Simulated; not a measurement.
A plane-wave DFT run (scalar-relativistic PAW potentials unless the input names others): input and command.

```yaml
crystal:
  lattice:
    - [3.3147297769, 0.0, 0.0]
    - [0.0, 3.3147297769, 0.0]
    - [0.0, 0.0, 3.3147297769]
  atoms:
    - { symbol: Zr, position: [0.5, 0.5, 0.5] }
    - { symbol: Os, position: [0.0, 0.0, 0.0] }
basis:
  ecutwfc: 420
kpoints:
  mp_grid: { grid: [14, 14, 14] }
hamiltonian:
  xc: pbe
scf:
  occupations: { method: gaussian, width: 0.1 }
  convergence: { dr2_threshold: 1.0e-16 }
  max_iter: 50
output:
  forces: true
  eigenvalues: true
  stress: true
```

```bash
dft run input.yaml --threads 1 --pin off --max-ram 2560MiB --backend cpu --events-out ev --progress --plain --runs-dir out
```

Abridged log:
```
Basis set: ecut = 420 eV, 739 PW (Γ), exchange–correlation on 48×48×48 points (8 copies of the dense FFT grid, shifted against one another)
Bands: 18, of which v1, the nominal top of the filled ones, is band 14 counted from 1 (13 counted from 0)
Symmetry: 48 space group operations
k-points: 120 of 2744
SCF iter   1: F=—  HF=-15569.455154 eV  |F-HF|=—  |Δ(HF+E_count)|=         —  Δρ=3.16e-3  dr2=4.29e-3  ethr=1.77e-3  ⟨swp⟩=4.0  Hψ=8669  notcnv=0
SCF iter   2: F=—  HF=-15569.455568 eV  |F-HF|=—  |Δ(HF+E_count)|=   4.14e-4  Δρ=2.01e-3  dr2=2.19e-3  ethr=1.53e-5  ⟨swp⟩=1.8  Hψ=3402  notcnv=0
SCF iter   3: F=—  HF=-15569.455311 eV  |F-HF|=—  |Δ(HF+E_count)|=   2.57e-4  Δρ=2.29e-4  dr2=1.88e-5  ethr=7.83e-6  ⟨swp⟩=1.9  Hψ=2305  notcnv=0
SCF iter   4: F=—  HF=-15569.455297 eV  |F-HF|=—  |Δ(HF+E_count)|=   1.40e-5  Δρ=5.36e-5  dr2=9.79e-7  ethr=6.70e-8  ⟨swp⟩=2.0  Hψ=2688  notcnv=0
SCF iter   5: F=—  HF=-15569.455299 eV  |F-HF|=—  |Δ(HF+E_count)|=   2.35e-6  Δρ=6.83e-6  dr2=5.96e-9  ethr=3.50e-9  ⟨swp⟩=2.9  Hψ=3812  notcnv=0
SCF iter   6: F=—  HF=-15569.455299 eV  |F-HF|=—  |Δ(HF+E_count)|=   4.25e-9  Δρ=1.06e-6  dr2=5.00e-10  ethr=2.13e-11  ⟨swp⟩=2.5  Hψ=3627  notcnv=0
SCF iter   7: F=—  HF=-15569.455299 eV  |F-HF|=—  |Δ(HF+E_count)|=  1.27e-11  Δρ=1.44e-7  dr2=3.41e-12  ethr=1.78e-12  ⟨swp⟩=2.4  Hψ=3282  notcnv=0
SCF iter   8: F=—  HF=-15569.455299 eV  |F-HF|=—  |Δ(HF+E_count)|=    0.00e0  Δρ=2.34e-8  dr2=1.44e-13  ethr=1.22e-14 (applied; sched 1.00e-12)  ⟨swp⟩=2.4  Hψ=3694  notcnv=0  defer=2
SCF iter   9: F=—  HF=-15569.455299 eV  |F-HF|=—  |Δ(HF+E_count)|=    0.00e0  Δρ=2.72e-9  dr2=1.24e-15  ethr=5.16e-16 (applied; sched 1.00e-12)  ⟨swp⟩=2.1  Hψ=2633  notcnv=0  defer=2
SCF iter  10: F=-15569.455299 eV  HF=-15569.455299 eV  |F-HF|=1.82e-12  |Δ(HF+E_count)|=  3.64e-12  Δρ=1.84e-10  dr2=7.05e-18  ethr=1.00e-12  ⟨swp⟩=2.5  Hψ=4423  notcnv=0
SCF 1 converged in 10 iterations: F = -15569.455299 eV  dr2 = 7.05e-18
SCF converged after 10 iterations
Free energy (F): -15569.455299 eV
Harris-Foulkes:  -15569.455299 eV  (|F-HF|=1.82e-12)
Internal energy: -15569.453671 eV  (E = F + TS)
E sigma→0 (E₀):  -15569.454485 eV
Entropy (-TS):   -0.001629 eV (-0.814 meV/atom)
Fermi energy:    18.821424 eV
--- Forces (eV/Å), atoms counted from 1 ---
  atom   1  Zr     0.00000000     0.00000000     0.00000000
  atom   2  Os     0.00000000     0.00000000     0.00000000
--- Stress (GPa, compression-positive) ---
       -5.818733       0.000000       0.000000
        0.000000      -5.818733       0.000000
        0.000000       0.000000      -5.818733
  P = ⅓ Tr σ = -5.8187 GPa (-58.187 kbar)
```

One setting here is needlessly strict: a threshold far tighter than needed (scf.convergence.dr2_threshold: not typed → 1e-16). It leaves the result as it was and can only cost iterations: the run converged in 10 SCF iterations (reference: 6) with an energy at zero smearing within 0.01 meV/atom of the reference's, pressure -5.82 GPa, largest force 0.000 eV/Å, no gap on the mesh. A reference run from the same start on usual settings converged with pressure -5.82 GPa, largest force 0.000 eV/Å, no gap on the mesh.

Cost: of two timed runs behind this (inputs of 2 atoms), the shorter took 1.9 s of wall time and the longer 2.2 s, on one thread (processor not recorded). Among them: PBE single point, 1.9 s. The program was a development build.
